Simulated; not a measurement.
How much do the gradients of CaBi₆P₄O₂₀ depend on the method?

Cell: a computed structure from the Materials Project (it need not be an observed phase), taken as it stands.

```
Ca Bi P O
1.0
     6.98859    0.00000    0.00000
    -2.94594    7.11781    0.00000
    -0.57136   -3.19868    8.73418
Ca Bi P O
1 6 4 20
Direct
  0.00000 0.50000 0.00000
  0.80925 0.80353 0.32256
  0.33601 0.63167 0.51341
  0.43316 0.29043 0.08468
  0.56684 0.70957 0.91532
  0.66399 0.36833 0.48659
  0.19075 0.19647 0.67744
  0.34084 0.88943 0.25177
  0.65916 0.11057 0.74823
  0.94865 0.23374 0.23892
  0.05135 0.76626 0.76108
  0.44798 0.47229 0.63748
  0.14874 0.99909 0.83250
  0.34586 0.81213 0.07935
  0.22511 0.68545 0.75957
  0.51732 0.87530 0.35196
  0.89090 0.67137 0.85428
  0.48268 0.12470 0.64804
  0.05366 0.29756 0.41018
  0.63528 0.89122 0.69413
  0.85126 0.00091 0.16750
  0.77489 0.31455 0.24043
  0.94634 0.70244 0.58983
  0.55202 0.52771 0.36252
  0.87940 0.25216 0.72994
  0.31758 0.40892 0.90470
  0.65414 0.18787 0.92065
  0.68242 0.59108 0.09530
  0.10910 0.32863 0.14572
  0.36472 0.10878 0.30587
  0.12060 0.74784 0.27006
```

Atoms are numbered from 1 in the order listed; like atoms form one site, named after its first atom.

First run. Level of theory: DFT, PBE, plane waves and PAW, scalar-relativistic, 420 eV cutoff, Γ-centred 4×3×3 k-points, Fermi–Dirac smearing 0.02 eV.

| site | atom | V_zz (10²¹ V/m²) | η |
| --- | --- | --- | --- |
| Ca | 1 | 2.15 | 0.71 |
| Bi2 | 2 | -53.1 | 0.41 |
| Bi3 | 3 | -34.9 | 0.37 |
| Bi4 | 4 | -27.8 | 0.34 |
| P8 | 8 | -0.94 | 0.30 |
| P10 | 10 | 0.57 | 0.72 |
| O13 | 13 | 8.87 | 0.68 |
| O15 | 15 | 8.54 | 0.48 |
| O16 | 16 | 9.33 | 0.28 |
| O17 | 17 | 8.94 | 0.33 |
| O19 | 19 | 8.15 | 0.61 |
| O20 | 20 | 8.44 | 0.40 |
| O25 | 25 | 8.66 | 0.12 |
| O26 | 26 | -5.81 | 0.73 |

Second run. The same atoms and settings, except that the functional is r2SCAN and the cutoff is 500 eV.

Problem. Given the first result, estimate the second.

Solution. 

| site | atom | V_zz | η | change of V_zz |
| --- | --- | --- | --- | --- |
| Ca | 1 | 2.25 | 0.71 | +0.10 |
| Bi2 | 2 | -57.0 | 0.38 | -3.97 |
| Bi3 | 3 | -38.0 | 0.35 | -3.06 |
| Bi4 | 4 | -29.9 | 0.29 | -2.07 |
| P8 | 8 | -0.98 | 0.26 | -0.04 |
| P10 | 10 | 0.62 | 0.71 | +0.05 |
| O13 | 13 | 9.02 | 0.63 | +0.15 |
| O15 | 15 | 8.69 | 0.44 | +0.15 |
| O16 | 16 | 9.47 | 0.26 | +0.14 |
| O17 | 17 | 9.11 | 0.30 | +0.17 |
| O19 | 19 | 8.38 | 0.60 | +0.23 |
| O20 | 20 | 8.64 | 0.38 | +0.20 |
| O25 | 25 | 8.86 | 0.12 | +0.20 |
| O26 | 26 | -5.83 | 0.76 | -0.02 |

The largest change of V_zz is on Bi2, from -53.1 to -57.0. In per cent, |V_zz| changes by +5 on Ca, +7 to +9 on Bi, +3 to +7 on P, 0 to +3 on O (all sites that start above 0.5). The table leaves out 2 of the 16 sites, with |V_zz| up to 8.81; their tensors move by 0.18 at most along any direction. The statements above cover all sites.

Spin–orbit coupling is left out, which by the program's warning shifts gradients at and beside heavy atoms such as Bi by some per cent, and by up to a factor of two.
For the second run: At this cell the principal stresses reach 5 GPa in size with r2SCAN, which can matter for small gradients. The largest force is 0.6 eV/Å, so the atoms aren't at the calculated equilibrium and relaxing them would move these values.

Run times: of two timed runs behind this (inputs of 31 atoms), the shorter took 2.2 min of wall time and the longer 4.2 min, on one thread of Arm Neoverse V2. Launch command: `dft run input.yaml --threads 1 --pin off --max-ram 3072MiB --backend cpu --events-out ev --progress --plain --runs-dir out`. The hosts were shared, so the times are rough. The program was a development build.
